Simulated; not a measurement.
Input of a run:

Contents of input.yaml:

```yaml
crystal:
  lattice:
    - [0.0, 2.625, 2.625]
    - [2.625, 0.0, 2.625]
    - [2.625, 2.625, 0.0]
  atoms:
    - { symbol: Zr, position: [0.0, 0.0, 0.0] }
    - { symbol: S, position: [0.5, 0.5, 0.5] }
kpoints:
  mp_grid: { grid: [9, 9, 9] }
scf:
  occupations: { method: fermi_dirac, width: 0.05 }
hamiltonian:
  xc: pbe
  pseudopotentials: { kind: all_electron, lapw: { basis_error: 0.001 } }
output:
  forces: true
  stress: true
  eigenvalues: true
  populations: true
```

Potentials or basis: all-electron LAPW, scalar-relativistic.

Command:

```console
$ dft run input.yaml --threads 1 --pin off --max-ram 2560MiB --backend cpu --events-out ev --progress --plain --runs-dir out
```

**Question.** What does it give for the pressure?

**Answer.** -1.6 GPa.

**Question.** What does it give for the Loewdin charges?

**Answer.** Zr +0.32; S -0.18 e.

**Question.** Estimate the band gap on the k mesh.

**Answer.** None (metal or under the smearing width).

Run time: the PBE single point behind this (2 atoms in its input) took 7.7 s of wall time on one thread of Arm Neoverse V1, with a peak memory of 0.28 GiB. The host was shared, so the time is rough. The program was a development build.
